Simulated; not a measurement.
**Calculated 11B NMR of the central transition for B₄C**

Cell: a computed structure from the Materials Project (it need not be an observed phase), ions relaxed with PBE at fixed cell.

Space group R-3m:H (No. 166); a = 5.6335, c = 12.0774 Å, γ = 120.00°.

| site | Wyckoff | site symmetry | x | y | z |
| --- | --- | --- | --- | --- | --- |
| B1 | 18h | .m | 0.6682 | 0.8341 | 0.6405 |
| B7 | 18h | .m | 0.7842 | 0.8921 | 0.8861 |
| C13 | 6c | 3m | 0.0000 | 0.0000 | 0.6103 |
| C15 | 3b | -3m | 0.0000 | 0.0000 | 0.5000 |

One atom of each set is listed; the run and its k-mesh use a cell of 15 atoms with edges of 5.18, 5.18, 5.18 Å.

Method: Kohn–Sham DFT, PBE, plane waves and PAW, scalar-relativistic, 420 eV cutoff, Γ-centred 7×7×7 k-points, Fermi–Dirac smearing 0.05 eV.

11B has I = 3/2 and Q = 40.59 mb (Pyykkö 2018); at 18.8 T its Larmor frequency is ν₀ = 256.9 MHz. Only the quadrupole interaction is simulated: positions count from each site's isotropic chemical shift, and J coupling is left out, as are shift anisotropy and dipolar coupling, which fast spinning averages.

Q: What does the 11B spectrum (fast magic-angle spinning) show for each site?

A: 

```
site                        first shell  C_Q (MHz)     η  P_Q (MHz)  δ_QIS (ppm)  breadth (kHz)
  B1  1 C at 1.66 Å, 5 B at 1.75–1.79 Å      0.547  0.05      0.547       -0.113         0.0633
  B7                 6 B at 1.71–1.82 Å      -1.24  0.08       1.24       -0.585          0.330
```

δ_QIS = −(ν_Q²/30ν₀²)[I(I+1) − 3/4](1 + η²/3) × 10⁶ ppm with ν_Q = 3|C_Q|/[2I(2I−1)]; it falls as 1/B₀² in ppm, and the breadth as 1/B₀ in kHz.

Timing: the run behind this (15 atoms in its input) took 38 s of wall time on one thread of Arm Neoverse V1. The command was `dft run input.yaml --threads 1 --pin off --max-ram 2560MiB --backend cpu --events-out ev --progress --plain --runs-dir out`. The host was shared, so the time is rough. The program was a development build.
